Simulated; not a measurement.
NdCo5, 6 atoms in the cell. The structure is hexagonal, space group P6/mmm (No. 191). Conventional cell: a = 5.010 Å, b = 5.010 Å, c = 3.960 Å, α = 90.00°, β = 90.00°, γ = 120.00°. Nd (site symmetry 6/mmm) is surrounded by 18 Co at 2.89 to 3.19 Å. Around Co (site symmetry mmm) lie 8 Co at 2.45 to 2.51 Å. Co (site symmetry -6m2) has 6 Co at 2.45 Å as nearest neighbours. 

- Program: an electronic-structure code
- Task: band structure
- Functional: PBEsol
- Potentials or basis: built-in PAW
- Cutoff: 420 eV (not typed: the program's choice for these potentials)
- k mesh: 5 × 5 × 5
- Occupations: fermi-dirac, width 0.05 eV
- Spin: collinear spin, ferromagnetic start
- Starting moments: [3.0, 2.0, 2.0, 2.0, 2.0, 2.0] μB
- Path: [["G", "M", "K", "G", "A", "L", "H", "A"], ["L", "M"], ["K", "H"]]
- Points for each segment of the path: 14

Potentials or basis: built-in PAW.

The run is started by

```sh
$ dft run input.yaml --threads 2 --pin off --max-ram 5632MiB --backend cpu --events-out ev --progress --plain --runs-dir out
```

Hardware: 2 threads of Intel(R) Xeon(R) 6975P-C (Granite Rapids) (shared host).

Q: How long does it take, and how much memory?

A: Run time: 47 s on 2 threads of Intel(R) Xeon(R) 6975P-C (Granite Rapids), with other jobs on the host, peak memory 0.87 GiB. Counts: scf iterations 75, plane waves 1687, k points 15, bands 65.
